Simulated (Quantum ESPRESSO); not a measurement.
SnIr:

```xyz
4
Lattice="3.9800 0.0000 0.0000 -1.9900 3.4468 0.0000 0.0000 0.0000 5.5560" Properties=species:S:1:pos:R:3 pbc="T T T"
Ir    0.0000    0.0000    2.7780
Ir    0.0000    0.0000    0.0000
Sn    1.9900    1.1489    4.1670
Sn    0.0000    2.2979    1.3890
```

* Program: Quantum ESPRESSO 7.5
* Task: single point
* Functional: PBE
* Potentials or basis: SSSP 1.3 efficiency PBE
* Cutoff: 816 eV
* Density cutoff: 6531 eV
* k mesh: 8 × 8 × 5
* Occupations: fermi-dirac, width 0.05 eV
* Spin: no spin polarisation

On this cell: pressure 7.7 GPa; largest force under 0.003 eV/Å; band gap on the k mesh none (metal or under the smearing width).

The same run follows on a disturbed copy (atoms moved at random, drawn with an rms of 0.05 Å):

```
Ir Sn
1.0
     3.98000    0.00000    0.00000
    -1.99000    3.44678    0.00000
     0.00000    0.00000    5.55600
Ir Sn
2 2
Direct
  0.99774 0.99818 0.48742
  0.00777 0.01268 0.00122
  0.66896 0.33059 0.76050
  0.32380 0.65780 0.24583
```

**Question.** What changes?

**Answer.** The energy (extrapolated to zero smearing) moves by +23.2 meV/atom; pressure 8.5 GPa; largest force 1.076 eV/Å; band gap on the k mesh none (metal or under the smearing width).

Forces in eV/Å, atoms in the order of the input:
```
Ir  -0.017 -0.171  1.062
Ir  -0.039 -0.652 -0.532
Sn  -0.173  0.246 -0.844
Sn   0.228  0.577  0.314
```

Stress tensor (GPa, compression positive):
```
 6.89 -0.90  0.08
-0.90  8.31  0.08
 0.08  0.08 10.31
```

Cost: of two timed runs behind this (PBE single point; inputs of 4 atoms), the shorter needed 64 s of wall time and the longer 4.6 min, on 2 MPI ranks of Arm Neoverse V1. Launch command of the longer: `OMP_NUM_THREADS=1 mpirun -n 2 pw.x -nk 2 -in pw.in > pw.out`. The hosts were shared, so the times are rough.
